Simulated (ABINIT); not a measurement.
# Li (Im-3m) in ABINIT: settings compared

The runs below take Li through equation of state, band structure, with PBEsol+D3, SOGGA, LDA.

Program: ABINIT 10.8.3 (patched build). These are calculated values, not measurements. Logs are shortened: lines on timing, memory, paths and dates and some standing lists are left out, and cuts for length are marked. The log counts tension as positive stress, the text compression.

**1. The crystal as given**

Symmetry: Im-3m, No. 229, cubic system. The conventional cell has a = 3.509 Å, b = 3.509 Å, c = 3.509 Å, α = 90.00°, β = 90.00°, γ = 90.00°. Li (site symmetry m-3m) has 8 Li at 3.04 Å as nearest neighbours.

**2. Equation of state, PBEsol+D3**

File run.py:

```python
import json, os
import numpy as np
from ase.eos import EquationOfState
from ase.units import GPa
from ase.calculators.mixing import SumCalculator
from dftd3.ase import DFTD3
from ase.calculators.abinit import Abinit, AbinitProfile
from ase import Atoms

atoms = Atoms(['Li'],
              cell=[[-1.75465, 1.75465, 1.75465], [1.75465, -1.75465, 1.75465], [1.75465, 1.75465, -1.75465]],
              scaled_positions=[[0.0, 0.0, 0.0]],
              pbc=True)

profile = AbinitProfile(command='abinit', pp_paths=[os.path.abspath('pseudos')])
params = dict(
    pps='pawxml', xc='PBE',
    ecut=408.1708,
    pawecutdg=816.3416,
    kptopt=1,
    ngkpt=[11, 11, 11],
    nshiftk=1,
    shiftk=[0.0, 0.0, 0.0],
    ixc=-116133,
    nband=6,
    occopt=3,
    tsmear=0.05,
    nstep=100,
    tolvrs=1e-09,
    prtwf=0,
    prtden=0,
)

cell0 = atoms.cell.copy()
volumes, energies = [], []
for i, x in enumerate([0.94, 0.96, 0.98, 1.0, 1.02, 1.04, 1.06]):
    atoms.set_cell(cell0 * x ** (1 / 3), scale_atoms=True)
    atoms.calc = SumCalculator([Abinit(profile=profile, directory=f'v{i}', **params), DFTD3(method='pbesol', damping='d3zero')])
    volumes.append(atoms.get_volume() / len(atoms))
    dft, disp = atoms.calc.mixer.calcs
    energies.append((dft.get_property('free_energy', atoms) + disp.get_property('energy', atoms)) / len(atoms))
    print(f'{x:5.2f} {volumes[-1]:10.5f} A^3/atom {energies[-1]:14.6f} eV/atom', flush=True)
    json.dump(dict(volumes=volumes, energies=energies), open('results.json', 'w'))
v0, e0, b0 = EquationOfState(volumes, energies, eos='vinet').fit()
print(f'V0 {v0:.4f} A^3/atom  E0 {e0:.6f} eV/atom  B0 {b0 / GPa:.2f} GPa')
```

Potentials or basis: JTH PAW PBE v2.0.

Command:

```console
> python run.py
```

Standard output:

```text
0.94   20.31231 A^3/atom    -203.036254 eV/atom
 0.96   20.74449 A^3/atom    -203.034382 eV/atom
 0.98   21.17667 A^3/atom    -203.031942 eV/atom
 1.00   21.60884 A^3/atom    -203.029080 eV/atom
 1.02   22.04102 A^3/atom    -203.025396 eV/atom
 1.04   22.47320 A^3/atom    -203.022064 eV/atom
 1.06   22.90537 A^3/atom    -203.017844 eV/atom
V0 19.5080 A^3/atom  E0 -203.037749 eV/atom  B0 15.94 GPa
```

abinit.in:

```text
ecut 408.1708 eV
ixc -116133
kptopt 1
natom 1
nband 6
ngkpt
11 11 11
nshiftk 1
nsppol 1
nstep 100
occopt 3
pawecutdg 816.3416 eV
prtden 0
prtwf 0
shiftk
0.0 0.0 0.0
tolvrs 1e-09
tsmear 0.05 eV
#Definition of the unit cell
acell
1.00000000000000 1.00000000000000 1.00000000000000 Angstrom
rprim
-1.78906363886314 1.78906363886314 1.78906363886314
1.78906363886314 -1.78906363886314 1.78906363886314
1.78906363886314 1.78906363886314 -1.78906363886314
chkprim 0 # Allow non-primitive cells
#Definition of the atom types
ntypat 1
znucl 3
#Enumerate different atomic species
typat
 1
pseudos "./pseudos/Li.GGA_PBE-JTH.xml"
#Definition of the atoms
xcart
0.00000000000000 0.00000000000000 0.00000000000000
chkexit 1 # abinit.exit file in the running directory terminates after the current SCF
```

abinit.abo:

```text
.Version 10.8.3 of ABINIT
 Symmetries : space group Im -3 m (#229); Bravais cI (body-center cubic)
================================================================================
 Values of the parameters that define the memory need of the present run
     intxc =       0    ionmov =       0      iscf =      17    lmnmax =       9
     lnmax =       5     mgfft =      24  mpssoang =       2    mqgrid =    3001
     natom =       1  nloc_mem =       2    nspden =       1   nspinor =       1
    nsppol =       1      nsym =      48    n1xccc =       1    ntypat =       1
    occopt =       3   xclevel =       2
       mpw =         444          nfft =       13824          nkpt =          56
 PAW method is used; the additional fine FFT grid is defined by:
   mgfftf=        30    nfftf =     27000
================================================================================
================================================================================

--------------------------------------------------------------------------------
------------- Echo of variables that govern the present computation ------------
--------------------------------------------------------------------------------
 -outvars: echo values of preprocessed input variables --------
            acell      1.8897261259E+00  1.8897261259E+00  1.8897261259E+00 Bohr
              amu      6.94100000E+00
          chkexit           1
          chkprim           0
             ecut      1.50000002E+01 Hartree
                       outvar_i_n : Printing only first  50 k-points.
              ixc     -116133
                       outvar_i_n : Printing only first  50 k-points.
         kptrlatt       11    0    0      0   11    0      0    0   11
          kptrlen      6.44136589E+01
            natom           1
            nband           6
            ngfft          24      24      24
          ngfftdg          30      30      30
             nkpt          56
            nstep         100
             nsym          48
           ntypat           1
                       prtocc : prtvol=0, do not print more k-points.
           occopt           3
        pawecutdg      3.00000005E+01 Hartree
         pawxcdev           0
           prtden           0
[... 134 lines left out ...]

 cartesian forces (eV/Angstrom) at end:
    1     -0.00000000000000    -0.00000000000000    -0.00000000000000
 frms,max,avg= 0.0000000E+00 0.0000000E+00   0.000E+00  0.000E+00  0.000E+00 e/A
 length scales=  1.889726125908  1.889726125908  1.889726125908 bohr
              =  1.000000000000  1.000000000000  1.000000000000 angstroms
 Fermi (or HOMO) energy (hartree) =  -0.01270   Average Vxc (hartree)=  -0.24169
 Eigenvalues (hartree) for nkpt=  56  k points:
 kpt#   1, nband=  6, wtk=  0.00075, kpt=  0.0000  0.0000  0.0000 (reduced coord)
  -1.70763   -0.13828    0.48085    0.48085    0.48085    0.64658
      occupation numbers for kpt#   1
   2.00000    2.00000    0.00000    0.00000    0.00000    0.00000
 prteigrs : prtvol=0 or 1, do not print more k-points.

--- !EnergyTerms
iteration_state     : {dtset: 1, }
comment             : Components of total free energy in Hartree
kinetic             :  1.49935123331494E+00
hartree             :  1.53797853238422E+00
xc                  : -5.85863764690608E-01
Ewald energy        : -2.42196452259543E+00
psp_core            :  1.11076020363011E-01
local_psp           : -3.55559865046452E+00
PAW spherical_terms : -4.04290507723349E+00
internal            : -7.45792622892188E+00
'-kT*entropy'       : -1.35652582521274E-04
total_energy        : -7.45806188150440E+00
total_energy_eV     : -2.02944202504044E+02
...

--- !EnergyTermsDC
iteration_state     : {dtset: 1, }
comment             : '"Double-counting" decomposition of free energy'
band_energy         : -3.47647087252729E+00
Ewald energy        : -2.42196452259543E+00
psp_core            :  1.11076020363011E-01
xc_dc               : -1.36657314808895E+00
PAW spherical_terms : -3.03986489133375E-01
internal            : -7.45791901198204E+00
'-kT*entropy'       : -1.35652582521274E-04
total_energy_dc     : -7.45805466456456E+00
total_energy_dc_eV  : -2.02944006121106E+02
...

 Cartesian components of stress tensor (hartree/bohr^3)
  sigma(1 1)=  4.84665828E-05  sigma(3 2)=  0.00000000E+00
  sigma(2 2)=  4.84665828E-05  sigma(3 1)=  0.00000000E+00
  sigma(3 3)=  4.84665828E-05  sigma(2 1)=  0.00000000E+00

-Cartesian components of stress tensor (GPa)         [Pressure= -1.4259E+00 GPa]
- sigma(1 1)=  1.42593610E+00  sigma(3 2)=  0.00000000E+00
- sigma(2 2)=  1.42593610E+00  sigma(3 1)=  0.00000000E+00
- sigma(3 3)=  1.42593610E+00  sigma(2 1)=  0.00000000E+00

== END DATASET(S) ==============================================================
================================================================================

 -outvars: echo values of variables after computation  --------
            acell      1.8897261259E+00  1.8897261259E+00  1.8897261259E+00 Bohr
           etotal     -7.4580546646E+00
            fcart     -0.0000000000E+00 -0.0000000000E+00 -0.0000000000E+00
            rprim     -1.7890636389E+00  1.7890636389E+00  1.7890636389E+00
                       1.7890636389E+00 -1.7890636389E+00  1.7890636389E+00
                       1.7890636389E+00  1.7890636389E+00 -1.7890636389E+00
           strten      4.8466582813E-05  4.8466582813E-05  4.8466582813E-05
                       0.0000000000E+00  0.0000000000E+00  0.0000000000E+00
 Calculation completed.
```

Run time: 36 s. Hardware: 1 thread of Arm Neoverse V1, shared host; peak memory 0.15 GiB.

Results:

| Property | Result |
| --- | --- |
| Equilibrium volume | 19.51 Å³/atom (rough: see the caveat) |
| Bulk modulus | 16.0 GPa (rough) |

Energy against volume, from the lowest point:
```
volume (Å³/atom)  energy (meV/atom)
          20.312               0.00
          20.744               1.87
          21.177               4.31
          21.609               7.17
          22.041              10.86
          22.473              14.19
          22.905              18.41
```

Caveat: pressures at fixed basis lie under the slope of the energies; the minimum lies near or beyond the end of the volumes run; the log and the count of SCF iterations are those of the last ABINIT call alone; the PAW data sets were made with another functional, which shifts forces and pressure a little.

**3. Band structure, SOGGA**

File run.abi:

```
# Datasets: ground state, then fixed potential
ndtset 2

# Pseudopotentials
pp_dirpath "./"
pseudos "Li.GGA_PBE-JTH.xml"

# Structure
acell 3*1.0 Angstrom
rprim
    -1.7546500000     1.7546500000     1.7546500000
     1.7546500000    -1.7546500000     1.7546500000
     1.7546500000     1.7546500000    -1.7546500000
ntypat 1
znucl 3
natom 1
typat 1
xcart
     0.0000000000     0.0000000000     0.0000000000

# Plane-wave basis
ecut 15.0
pawecutdg 30.0

# Exchange and correlation
ixc -150130

# Bands and occupations
occopt 3
tsmear 0.00183747

# SCF cycle
nstep 100

# Output
iomode 3
prtwf 0
prteig 0
prtebands 0
enunit 1
prtden1 1

# Dataset 1
kptopt1 1
ngkpt1 11 11 11
nshiftk1 1
shiftk1 0.0 0.0 0.0
nband1 6
tolvrs1 1.0e-9

# Dataset 2: bands along G-H-N-G-P-H
iscf2 -2
getden2 1
nband2 12
nbdbuf2 4
tolwfr2 1.0e-11
kptopt2 -5
ndivsm2 5
prteig2 1
prtvol2 -3
kptbounds2
     0.0000000000     0.0000000000     0.0000000000
     0.5000000000    -0.5000000000     0.5000000000
     0.0000000000     0.0000000000     0.5000000000
     0.0000000000     0.0000000000     0.0000000000
     0.2500000000     0.2500000000     0.2500000000
     0.5000000000    -0.5000000000     0.5000000000
```

Potentials or basis: JTH PAW PBE v2.0.

Command:

```console
> abinit run.abi > log 2>&1
```

run.abo:

```text
.Version 10.8.3 of ABINIT
 DATASET    1 : space group Im -3 m (#229); Bravais cI (body-center cubic)
================================================================================
 Values of the parameters that define the memory need for DATASET  1.
     intxc =       0    ionmov =       0      iscf =      17    lmnmax =       9
     lnmax =       5     mgfft =      20  mpssoang =       2    mqgrid =    3001
     natom =       1  nloc_mem =       2    nspden =       1   nspinor =       1
    nsppol =       1      nsym =      48    n1xccc =       1    ntypat =       1
    occopt =       3   xclevel =       2
       mpw =         414          nfft =        8000          nkpt =          56
 PAW method is used; the additional fine FFT grid is defined by:
   mgfftf=        30    nfftf =     27000
================================================================================
================================================================================

 DATASET    2 : space group Im -3 m (#229); Bravais cI (body-center cubic)
================================================================================
 Values of the parameters that define the memory need for DATASET  2.
     intxc =       0    ionmov =       0      iscf =      -2    lmnmax =       9
     lnmax =       5     mgfft =      20  mpssoang =       2    mqgrid =    3001
     natom =       1  nloc_mem =       2    nspden =       1   nspinor =       1
    nsppol =       1      nsym =      48    n1xccc =       1    ntypat =       1
    occopt =       3   xclevel =       2
       mpw =         420          nfft =        8000          nkpt =          30
 PAW method is used; the additional fine FFT grid is defined by:
   mgfftf=        30    nfftf =     27000
================================================================================
================================================================================

--------------------------------------------------------------------------------
------------- Echo of variables that govern the present computation ------------
--------------------------------------------------------------------------------
 -outvars: echo values of preprocessed input variables --------
            acell      1.8897261259E+00  1.8897261259E+00  1.8897261259E+00 Bohr
              amu      6.94100000E+00
             ecut      1.50000000E+01 Hartree
           enunit           1
           getden1          0
[... 434 lines left out ...]
 reduced coordinates (array xred) for    1 atoms
       0.000000000000      0.000000000000      0.000000000000

 cartesian coordinates (angstrom) at end:
    1      0.00000000000000     0.00000000000000     0.00000000000000
 length scales=  1.889726125908  1.889726125908  1.889726125908 bohr
              =  1.000000000000  1.000000000000  1.000000000000 angstroms
 Eigenvalues (   eV  ) for nkpt=  30  k points:
 kpt#   1, nband= 12, wtk=  1.00000, kpt=  0.0000  0.0000  0.0000 (reduced coord)
 -46.06428   -3.73052   13.81375   13.81375   13.81375   18.38829   18.38829   18.38829
  19.31047   19.31058   19.60220   19.60220
 kpt#   2, nband= 12, wtk=  1.00000, kpt=  0.0714 -0.0714  0.0714 (reduced coord)
 -46.06287   -3.54175   12.83386   12.83386   13.38823   16.21603   17.61134   17.61134
  18.63714   20.22058   22.09521   22.09736
 kpt#   3, nband= 12, wtk=  1.00000, kpt=  0.1429 -0.1429  0.1429 (reduced coord)
 -46.05854   -2.97183   10.81272   10.81272   12.64312   13.47795   17.92664   17.92664
  19.38364   22.30489   26.00566   26.02248
 kpt#   4, nband= 12, wtk=  1.00000, kpt=  0.2143 -0.2143  0.2143 (reduced coord)
 -46.05268   -2.01087    8.82997    8.82997   11.23673   12.07360   19.02508   19.02508
  20.62765   22.01736   25.12849   30.54629
 kpt#   5, nband= 12, wtk=  1.00000, kpt=  0.2857 -0.2857  0.2857 (reduced coord)
 -46.04664   -0.64600    7.20503    7.20503    9.49329   11.74446   17.81247   20.68262
  20.68262   22.36884   27.05930   33.50229
 kpt#   6, nband= 12, wtk=  1.00000, kpt=  0.3571 -0.3571  0.3571 (reduced coord)
 -46.04163    1.12991    6.02024    6.02024    8.24788   11.31435   14.18759   22.83127
[... 59 lines left out ...]
 -46.04656    2.01077    2.01077    5.51638    9.92345   18.18086   18.18086   18.58058
  24.54451   24.54451   28.61473   32.36034
 kpt#  27, nband= 12, wtk=  1.00000, kpt=  0.3750 -0.1250  0.3750 (reduced coord)
 -46.04422    2.24828    2.24828    5.52608   12.01505   14.54593   14.54593   18.11787
  24.83081   24.83081   29.56722   35.37447
 kpt#  28, nband= 12, wtk=  1.00000, kpt=  0.4167 -0.2500  0.4167 (reduced coord)
 -46.04118    2.96701    2.96701    5.33574   11.34666   11.34666   12.74649   20.28318
  25.55479   25.55479   29.82906   33.93753
 kpt#  29, nband= 12, wtk=  1.00000, kpt=  0.4583 -0.3750  0.4583 (reduced coord)
 -46.03839    4.10618    4.10618    5.14217    8.70881    8.70881   12.66901   24.22621
  26.62388   26.62388   29.61516   31.53809
 kpt#  30, nband= 12, wtk=  1.00000, kpt=  0.5000 -0.5000  0.5000 (reduced coord)
 -46.03745    5.06269    5.06269    5.06269    7.25151    7.25151   12.59566   27.40916
  27.40916   27.40916   30.28958   30.28958

== END DATASET(S) ==============================================================
================================================================================

 -outvars: echo values of variables after computation  --------
            acell      1.8897261259E+00  1.8897261259E+00  1.8897261259E+00 Bohr
           etotal1    -7.4434795038E+00
            fcart1    -0.0000000000E+00 -0.0000000000E+00 -0.0000000000E+00
            rprim     -1.7546500000E+00  1.7546500000E+00  1.7546500000E+00
                       1.7546500000E+00 -1.7546500000E+00  1.7546500000E+00
                       1.7546500000E+00  1.7546500000E+00 -1.7546500000E+00
           strten1     2.7891295454E-05  2.7891295454E-05  2.7891295454E-05
                       0.0000000000E+00  0.0000000000E+00  0.0000000000E+00
 Calculation completed.
```

Run time: 7.3 s. Hardware: 1 thread of Arm Neoverse V1, shared host; peak memory 0.15 GiB.

What came out:

| Item | Value |
| --- | --- |
| Free energy | -202.5474 eV |
| Pressure | -0.8 GPa |
| Band gap on the k mesh | none (metal or under the smearing width) |
| Valence electrons inside the program's atomic spheres | Li 2.04 (radii [0.8481] Å) |

Levels at the corners of the path, in eV from the Fermi level:
```csv
point,band 1,band 2,band 3,band 4,band 5,band 6
Γ,-45.83,-3.50,14.05,14.05,14.05,18.62
H,-45.80,5.30,5.30,5.30,7.48,7.48
N,-45.82,0.24,3.04,9.95,11.37,13.10
Γ,-45.83,-3.50,14.05,14.05,14.05,18.62
P,-45.81,3.25,3.25,3.25,7.90,22.76
H,-45.80,5.30,5.30,5.30,7.48,7.48
```

Caveat: the PAW data sets were made with another functional, which shifts forces and pressure a little.

(Continued in part 2 of 2.)
